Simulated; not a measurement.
A run of the program:

Contents of input:

```
crystal:
  lattice:
    - [0.0, 2.9689276942, 2.9689276942]
    - [2.9689276942, 0.0, 2.9689276942]
    - [2.9689276942, 2.9689276942, 0.0]
  atoms:
    - { symbol: Se, position: [0.75, 0.75, 0.75] }
    - { symbol: Mg, position: [0.0, 0.0, 0.0] }
hamiltonian:
  xc: b3lyp
  pseudopotentials: { kind: paw }
kpoints:
  mp_grid: { grid: [4, 4, 4] }
  band_path:
    path:
      - [[0.0, 0.0, 0.0], [0.5, 0.0, 0.5], [0.5, 0.25, 0.75], [0.375, 0.375, 0.75], [0.0, 0.0, 0.0], [0.5, 0.5, 0.5], [0.625, 0.25, 0.625], [0.5, 0.25, 0.75], [0.5, 0.5, 0.5], [0.375, 0.375, 0.75]]
      - [[0.625, 0.25, 0.625], [0.5, 0.0, 0.5]]
    npoints: 4
scf:
  occupations: { method: fermi_dirac, width: 0.05 }
  n_extra_bands: 6
output:
  forces: true
  stress: true
  eigenvalues: true
  fatbands: false
  write_density: true
  write_potential: true
  elf: true
  volumetric_format: npy
```

Hardware: 1 × NVIDIA H100 80GB HBM3 with 2 threads of AMD EPYC 7R13 Processor (Zen 3), on a shared host.

**Question.** Estimate the wall time of this run.

**Answer.** It took 13 s on 1 × NVIDIA H100 80GB HBM3 with 2 threads of AMD EPYC 7R13 Processor (Zen 3) (shared host), peak memory 1.6 GiB. Counts: scf iterations 12, plane waves 965, k points 8, bands 19.
